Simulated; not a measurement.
## WSe2: Se vacancy

Theory: DFT PBE, scalar-relativistic, plane waves, PAW. Run with 420 eV cutoff, 2×2×2 k-mesh, Gaussian smearing of 0.01 eV, collinear spin in charge +1 alone.

Host crystal, relaxed:

```yaml
crystal:
  lattice:
    - [3.32099, 0.00000, 0.00000]
    - [-1.66049, 2.87606, 0.00000]
    - [0.00000, 0.00000, 15.04383]
  atoms:
    - { symbol: W, position: [0.66667, 0.33333, 0.75000] }
    - { symbol: W, position: [0.33333, 0.66667, 0.25000] }
    - { symbol: Se, position: [0.33333, 0.66667, 0.86154] }
    - { symbol: Se, position: [0.66667, 0.33333, 0.36154] }
    - { symbol: Se, position: [0.33333, 0.66667, 0.63846] }
    - { symbol: Se, position: [0.66667, 0.33333, 0.13846] }
```

Supercell of 42 atoms, rows in host cell vectors: 2 -1 0; -3 -2 0; 0 0 -1. Atoms relax at the host's cell, keeping the symmetry that the supercell leaves at the site. The cell is small, so energies carry finite-size errors of tenths of an eV. The host's Kohn–Sham gap is 1.45 eV. Atoms are taken from and returned to the elements' standard states. Charged cells are corrected for image charges with the computed static dielectric tensor (mean 10.3) and aligned with the host's potential at far atoms (alignment terms reach 1.71 eV; the program doubts the alignment in some charges, where it is up to 1.71 eV). No band-filling term is added, and the Fermi level counts from the host's valence band top.

Spin-orbit coupling is left out, which matters for the bands and energies of heavy elements.

Defect: Se vacancy at (0.333, 0.667, 0.862) of the host cell.

**Question.** What is the formation energy of the neutral defect?

**Answer.** 2.71 eV.

**Question.** Does the neutral defect carry a moment, and how do its surroundings relax?

**Answer.** The neutral run had no spin polarisation, so a moment wasn't tested. The nearest neighbours before are 3 W at 2.55 Å; after relaxation the atoms near the site are 3 W at 2.47 Å; the largest move is 0.12 Å.

**Question.** Charges +2, +1, 0 were computed. Which is stable where in the gap?

**Answer.** Among the charges computed the stable one is +2 at the valence band top, changing to 0 at 0.19 eV. In charge +2, +1 the cell has partly filled bands: a level of the defect may be part filled, the carrier may sit in the host's bands, or levels may cross between the k points, so transitions that involve it are doubtful. Without the alignment that the program doubts, the level (+2/+1) would lie at -0.78 eV, outside the gap, so these runs don't decide whether the defect changes charge there. Without the alignment that the program doubts, the level (+1/0) would lie at -0.55 eV, outside the gap, so these runs don't decide whether the defect changes charge there. Levels between neighbouring charges: (+2/+1) 0.34 eV, (+1/0) 0.04 eV.

Cost: 4 runs of about 65 core-minutes in all, on Arm Neoverse V2 (shared hosts).